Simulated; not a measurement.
# A vibration from a frozen displacement in Al$_{2}$O$_{3}$

Level of theory: DFT PBE, scalar-relativistic, plane waves, PAW. The runs took a 420 eV cutoff, a Γ-centred 6×6×6 mesh and Gaussian smearing (0.05 eV). No spin polarisation. Energies are free energies at this smearing, counted from the undisturbed cell; pressure is positive in compression.

Zero of the scan (relaxed at this level):

```xyz
10
Lattice="2.4044 1.3882 4.3745 -2.4044 1.3882 4.3745 0.0000 -2.7763 4.3745" Properties=species:S:1:pos:R:3 pbc="T T T"
Al    0.0000    0.0000   11.1831
Al    0.0000    0.0000    8.5021
Al    0.0000    0.0000    1.9403
Al    0.0000    0.0000    4.6214
O    -0.9320   -1.3882    5.4681
O     1.6682   -0.1131    5.4681
O    -0.7362    1.5012    5.4681
O     0.9320    1.3882    7.6553
O    -1.6682    0.1131    7.6553
O     0.7362   -1.5012    7.6553
```

Every O atom is moved by x along the Cartesian unit vector (0.497, -0.741, 0.452); the cell and all other atoms stay fixed. The cell's volume is 87.60 Å³; the moved atoms weigh 95.994 u together and the others 107.926 u. Some rows repeat others by symmetry and weren't run.

| x (Å) | ΔE (meV/cell) | total force on the moved atoms along the move (eV/Å) | pressure (GPa) |
| --- | --- | --- | --- |
| -0.5000 | 7870.44 | 43.5042 | 42.6387 |
| -0.4375 | 5509.61 | 32.5630 | 31.3126 |
| -0.3750 | 3744.76 | 24.2866 | 22.2314 |
| -0.3125 | 2433.97 | 17.9278 | 15.0172 |
| -0.2500 | 1475.14 | 12.9477 | 9.4036 |
| -0.1875 | 795.13 | 8.9476 | 5.2071 |
| -0.1250 | 342.74 | 5.6184 | 2.2961 |
| -0.0625 | 84.12 | 2.7085 | 0.5838 |
| 0.0000 | 0.00 | 0.0000 | 0.0186 |
| 0.0625 | 84.12 | -2.7085 | 0.5838 |
| 0.1250 | 342.74 | -5.6184 | 2.2961 |
| 0.1875 | 795.13 | -8.9476 | 5.2071 |
| 0.2500 | 1475.14 | -12.9477 | 9.4036 |
| 0.3125 | 2433.97 | -17.9278 | 15.0172 |
| 0.3750 | 3744.76 | -24.2866 | 22.2314 |
| 0.4375 | 5509.61 | -32.5630 | 31.3126 |
| 0.5000 | 7870.44 | -43.5042 | 42.6387 |

Task: What frequency belongs to this motion?

Result: The force constant is k = −dF/dx = 43.335 eV/Å², from the parabola through x = -0.0625, 0 and 0.0625. In every cell the moved atoms swing against the rest, so the mass is μ = m₁m₂/(m₁ + m₂) = 50.805 u, and ν̃ = 521.5 cm⁻¹ × √(|k|/μ) = 482 cm⁻¹. The pattern needn't be a normal mode: ν̃² is then a weighted mean of the squared nonzero frequencies at the zone centre of this cell, taken without macroscopic field, so it lies between the lowest and the highest of them.

Task: How far does the harmonic law reach?

Result: At x = -0.500 Å, kx²/2 = 5416.93 meV against the computed 7870.44 meV (+45.3 %): the well stiffens in this direction at large amplitude.

Task: The pressure changes with x². What does that say about the frequency under compression?

Result: With E = k(V)x²/2, k ∝ V^(−2γ) and x scaling with the cell as V^(1/3), P − P0 = −∂E/∂V = (2γ − 2/3) ΔE/V. At x = 0.1250 Å, V(P − P0) = 87.60 × 2.27759 / 160.2 eV = 1245.31 meV and ΔE = 342.74 meV, so γ = 1/3 + V(P − P0)/(2ΔE) = 2.15. This is the Grüneisen parameter of the motion under uniform scaling of the cell: shrinking the cell evenly by 1 % in volume raises the frequency by about 2.15 %.

Time and hardware: 9 of the runs behind this (PBE single point; inputs of 10 atoms) took 2.5 to 9.2 s of wall time each (median 7.1 s), on 2 threads of Arm Neoverse V2 or Intel Xeon 6975P-C (Granite Rapids). Launch command: `dft run input.yaml --threads 2 --pin off --max-ram 5120MiB --backend cpu --events-out ev --progress --plain --runs-dir out`. The hosts were shared, so the times are rough. The program was a development build.
